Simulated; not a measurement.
# Elastic constants of InRh at 10 GPa (stress–strain coefficients): input and output

The calculation used DFT PBEsol, scalar-relativistic, plane waves, PAW.

Launched with:
```bash
dft run input.yaml --threads 1 --pin off --max-ram 3072MiB --backend cpu --events-out ev --progress --plain --runs-dir out
```

Input (bare energies are in eV):
```yaml
crystal:
  lattice:
    - [3.1367008623, 0.0, 0.0]
    - [0.0, 3.1367008623, 0.0]
    - [0.0, 0.0, 3.1367008623]
  atoms:
    - { symbol: In, position: [0.5, 0.5, 0.5] }
    - { symbol: Rh, position: [0.0, 0.0, 0.0] }
basis:
  ecutwfc: 420
kpoints:
  mp_grid: { grid: [14, 14, 14] }
hamiltonian:
  xc: pbesol
scf:
  occupations: { method: fermi_dirac, width: 0.15 }
output:
  forces: true
  stress: true
  eigenvalues: true
elastic:
  mode: relaxed_ion
  amplitude: 0.005
```

From the output:
```
--- Elastic constants: 2 strain directions × 4 members + reference (group order 48) ---
  dense FFT box of the reference and of every strained cell: 24×24×24
  strains applied: 11, 23; error gains: componentwise 1.00 (the most a stress slope's error grows in a printed constant), spectral 1.73 (1 for all six strains in a standard setting)
  C = ∂σ_k/∂η_j (tension-positive GPa; Voigt order 11 22 33 23 13 12):
       236.941    215.265    215.265     -0.000     -0.000     -0.000
       215.265    236.941    215.265     -0.000     -0.000     -0.000
       215.265    215.265    236.941     -0.000     -0.000     -0.000
        -0.000     -0.000      0.000    113.062     -0.000      0.000
         0.000      0.000     -0.000      0.000    113.062     -0.000
         0.000     -0.000      0.000      0.000      0.000    113.062
  reference stress σ⁰ (GPa):    -10.005    -10.005    -10.005     -0.000      0.000     -0.000
  C* (energy form; C + prestress term) asymmetry max|C*_kj − C*_jk| = 5.684e-14 GPa — a small one proves nothing (zero by symmetry where the batch's group is 432, −43m or m−3m); a large one is finite-difference/SCF noise where every solve ...
  moduli (Voigt/Reuss/Hill, GPa): K = 222.49/222.49/222.49   G = 72.17/23.69/47.93   E = 134.16   ν = 0.400
  mechanically stable: yes (min eigenvalue of sym C = 21.68 GPa)
  strain η (Voigt 11):  stress-route row diagonal C_11 = 236.94 GPa, energy-path curvature d²(F+E_count+ΔE)/dδ²/Ω₀ = 236.94 GPa
    cells at ±δ against ±2δ: C11 237.25 and 238.19 GPa, apart by 0.40 % of the column's largest entry
         δ    σ_11 (GPa) F (eV) n_scf n_hpsi n_pw
    -1.000e-2     -12.5100      -11864.9858457       8  106384    624   relax 0 steps, max|allowed force component| 1.58e-30 eV/Å
    -5.000e-3     -11.2222      -11864.9972661       4   88374    624   relax 0 steps, max|allowed force component| 2.17e-30 eV/Å
     5.000e-3      -8.8496      -11865.0165560       5   96194    624   relax 0 steps, max|allowed force component| 3.75e-30 eV/Å
     1.000e-2      -7.7462      -11865.0245489       7   92019    627   relax 0 steps, max|allowed force component| 3.16e-30 eV/Å
  strain η (Voigt 23):  stress-route row diagonal C_44 = 113.06 GPa, energy-path curvature d²(F+E_count+ΔE)/dδ²/Ω₀ = 118.11 GPa
    cells at ±δ against ±2δ: C44 113.07 and 113.08 GPa, apart by 0.01 % of the column's largest entry
         δ    σ_23 (GPa) F (eV) n_scf n_hpsi n_pw
    -1.000e-2      -1.1308      -11865.0063453       7  162243    624   relax 0 steps, max|allowed force component| 1.51e-28 eV/Å
    -5.000e-3      -0.5653      -11865.0071961       5  167332    624   relax 0 steps, max|allowed force component| 2.76e-30 eV/Å
     5.000e-3       0.5653      -11865.0071961       5  164241    624   relax 0 steps, max|allowed force component| 1.58e-30 eV/Å
     1.000e-2       1.1308      -11865.0063453       6  133073    624   relax 0 steps, max|allowed force component| 7.30e-29 eV/Å
```

Time: 99 s on 1 thread of Arm Neoverse V1, on a shared host, peak memory 0.53 GiB.

In a metal, frequencies and elastic constants depend on the k mesh and the smearing, soft modes and shear constants most. Other phases may be more stable at this pressure.

The least eigenvalue is 21.7 GPa; in a metal on this mesh the verdict on stability isn't firm within about 20 GPa or a tenth of the bulk modulus.